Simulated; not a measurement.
Density of states of SrIr2 (Fd-3m, a = 7.745 Å, b = 7.745 Å, c = 7.745 Å, α = 90.00°, β = 90.00°, γ = 90.00°), in states per eV and primitive cell, averaged over bins of 0.5 eV. Method: DFT PBE, scalar-relativistic, plane waves, PAW.

Settings: cutoff 420 eV, Γ-centred mesh 8×8×8 on the computed 6-atom cell, Gaussian smearing of 0.10 eV; no spin polarisation.

The cell is relaxed at this level. The states (both spins) are summed by tetrahedra on a 12×12×12 mesh at the self-consistent density. Energies are bin centres; the table starts no lower than −8 eV and ends at 6 eV, or lower where the solved bands end.

It is a metal at this level.

| E − E_F (eV) | total | Ir 5d | Ir 6s | Sr 5s | Sr 4p |
| --- | --- | --- | --- | --- | --- |
| -7.70 | 0.24 | 0.07 | 0.12 | 0.04 | 0.00 |
| -7.20 | 0.58 | 0.18 | 0.30 | 0.07 | 0.01 |
| -6.70 | 1.19 | 0.44 | 0.64 | 0.07 | 0.02 |
| -6.20 | 1.30 | 0.49 | 0.72 | 0.03 | 0.03 |
| -5.70 | 0.69 | 0.26 | 0.39 | 0.01 | 0.01 |
| -5.20 | 0.91 | 0.43 | 0.44 | 0.01 | 0.01 |
| -4.70 | 4.68 | 3.15 | 1.27 | 0.15 | 0.02 |
| -4.20 | 4.79 | 3.78 | 0.62 | 0.26 | 0.03 |
| -3.70 | 7.38 | 5.94 | 0.79 | 0.43 | 0.07 |
| -3.20 | 9.46 | 8.30 | 0.49 | 0.38 | 0.06 |
| -2.70 | 8.54 | 7.43 | 0.58 | 0.14 | 0.09 |
| -2.20 | 8.57 | 7.02 | 0.82 | 0.23 | 0.07 |
| -1.70 | 7.94 | 6.64 | 0.58 | 0.18 | 0.05 |
| -1.20 | 6.96 | 5.63 | 0.65 | 0.14 | 0.04 |
| -0.70 | 9.40 | 8.28 | 0.50 | 0.08 | 0.03 |
| -0.20 | 8.13 | 7.62 | 0.20 | 0.02 | 0.01 |
| 0.30 | 3.63 | 3.19 | 0.11 | 0.01 | 0.00 |
| 0.80 | 2.33 | 1.71 | 0.11 | 0.08 | 0.00 |
| 1.30 | 4.57 | 2.34 | 0.37 | 0.74 | 0.01 |
| 1.80 | 1.68 | 0.63 | 0.09 | 0.39 | 0.01 |
| 2.30 | 3.10 | 0.75 | 0.18 | 0.92 | 0.02 |
| 2.80 | 1.41 | 0.51 | 0.03 | 0.06 | 0.00 |
| 3.30 | 2.81 | 0.82 | 0.19 | 0.02 | 0.00 |

The columns after the total are the main Löwdin projections on the occupied valence shells of the potentials; 2 others are left out. The rest of the total lies in those, in shells that are empty in the free atom, which aren't projected, and between the atoms.

Spin-orbit coupling is left out, which matters for the bands of heavy elements.

Run times: 3 timed runs behind this needed 2.9 to 85 s of wall time each, on 1 to 2 threads (processor not recorded). Among them: PBE single point, 85 s on one thread. The program was a development build.
